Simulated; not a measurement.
## Be5Au: do energies and stresses tell the same story?

These are results of DFT PBE, scalar-relativistic, plane waves, PAW, not measurements.

Plane waves to 420 eV, a k mesh through Γ of 10×10×10 on the computed 6-atom cell and Gaussian smearing (0.10 eV); no spin polarisation.

Relaxed cell: F-43m, a = 6.113 Å, b = 6.113 Å, c = 6.113 Å, α = 90.00°, β = 90.00°, γ = 90.00°, 6 atoms in the primitive cell. Whether it is the stable form of this composition wasn't checked.

Energies at zero smearing and pressures from the stress tensor, at volumes with shape and atoms relaxed:
```
V (Å³/atom) E − E(first) (meV/atom) P (GPa)
      8.377                     0.00    22.91
      8.663                   -34.36    15.83
      8.948                   -57.02     9.75
      9.234                   -69.61     4.51
      9.519                   -73.53    -0.01
      9.805                   -69.97    -3.90
     10.091                   -59.95    -7.26
     10.471                   -38.06   -11.03
```

Q: Check P = −dE/dV between neighbouring volumes, and get the bulk modulus from the pressures alone.

A: With 1 eV/Å³ = 160.2 GPa:
| middle V (Å³/atom) | −ΔE/ΔV (GPa) | mean P (GPa) |
| --- | --- | --- |
| 8.520 | 19.275 | 19.368 |
| 8.806 | 12.715 | 12.787 |
| 9.091 | 7.064 | 7.127 |
| 9.377 | 2.200 | 2.252 |
| 9.662 | -1.999 | -1.953 |
| 9.948 | -5.623 | -5.580 |
| 10.281 | -9.208 | -9.147 |

The two differ by 0.09 GPa at most. The mean of two end pressures misses the average over a step by about ΔV² P″/12, up to 0.09 GPa here; with that taken off 0.00 GPa remains. Around V = 9.519 Å³/atom, the two neighbours give B = −V ΔP/ΔV = 9.519 × 8.41 / 0.571 = 140.2 GPa, against B0 = 139.6 GPa from the Birch–Murnaghan fit of the energies.

Spin–orbit coupling is left out, which can shift energies with elements as heavy as these.

Wall-clock times with 6 atoms in the input, where recorded: PBE relaxation (7 runs), 9.4 to 13 s each; PBE cell relaxation, 24 s; PBE single point, 2.2 min. They ran on one thread of Arm Neoverse V1. Launch command: `dft run input.yaml --threads 1 --pin off --max-ram 2560MiB --backend cpu --events-out ev --progress --plain --runs-dir out`. The times give a sense of scale, and aren't a controlled comparison. The hosts were shared, and the program was a development build.
